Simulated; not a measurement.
CaSe: the effect of functional

Crystal: CaSe.

```
Se Ca
1.0
     0.00000    2.93616    2.93616
     2.93616    0.00000    2.93616
     2.93616    2.93616    0.00000
Se Ca
1 1
Direct
  0.50000 0.50000 0.50000
  0.00000 0.00000 0.00000
```

The cell isn't the ideal one: volume scaled by 0.98.

Alike in all runs:

```yaml
Program: an electronic-structure code
Task: single point
Potentials_or_basis: all-electron LAPW, scalar-relativistic
Basis_error_allowed: 0.001 eV/atom
k_mesh: 8 × 8 × 8
Occupations: fermi-dirac, width 0.05 eV
Spin: no spin polarisation
```

```tsv
functional	cutoff	gap on the mesh (eV)	pressure (GPa)
LDA	173 eV (chosen from the basis error)	?	?
PBEsol	174 eV (chosen from the basis error)	1.88	-0.1
r2SCAN	174 eV (chosen from the basis error)	2.44	1.8
```

Problem. What does the run with functional LDA give?

Solution. gap on the mesh 1.83 eV; pressure -2.2 GPa.

A k mesh can miss the band edges.

Wall time of the runs with 2 atoms in the input: LDA single point, 5.3 s; PBEsol single point, 5.6 s; r2SCAN single point, 8.3 s. They ran on one thread of Arm Neoverse V1. Each time covers all that its run computed. The hosts were shared, so the times are rough. The program was a development build.
